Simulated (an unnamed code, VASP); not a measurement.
## One calculation of CdSe, two programs

```
Cd Se
1.0
     0.00000    3.09841    3.09841
     3.09841    0.00000    3.09841
     3.09841    3.09841    0.00000
Cd Se
1 1
Cartesian
  0.0000 0.0000 0.0000
  4.6476 4.6476 4.6476
```

Measurements of this composition are mostly on another form, of space group No. 186.

Alike in both runs: task single point; functional PBE; k mesh 8 × 8 × 8; occupations gaussian, width 0.05 eV; no spin polarisation.

```csv
,VASP,unnamed code
version,VASP 6.6.1,unnamed code
potentials or method,"VASP PAW PBE potentials, release 64 (Cd, Se)","scalar-relativistic, plane waves, PAW"
plane-wave cutoff (eV),520,420
valence electrons in the cell,18,36
```

|  | VASP | unnamed code | unnamed code less VASP |
| --- | --- | --- | --- |
| gap on the k mesh at the Fermi level (eV) | 0.49 | 0.49 | +0.001 |
| least direct gap on the mesh (eV) | 0.49 | 0.49 | +0.001 |
| pressure (GPa) | 0.2 | 0.0 | -0.25 |

With one functional, cell and mesh, what is left measures potentials, basis and numerics. The two sets of potentials don't hold the same shells in valence.

A hybrid or GW would open this gap; PBE tends to underestimate it.

Run times:

|  | VASP | unnamed code |
| --- | --- | --- |
| wall time | not given | 2.8 s |
| run on | 1 core | 1 thread |
| processor | Intel Xeon Platinum 8375C (Ice Lake) | Arm Neoverse V2 |
| launch command | `mpirun -np 1 vasp_std > vasp.out` | `dft run input.yaml --threads 1 --pin off --max-ram 2560MiB --backend cpu --events-out ev --progress --plain --runs-dir out` |

Each time is that of a single run on a host shared with other jobs, which can slow it. A time includes anything else that the run computed. The unnamed code was a development build.
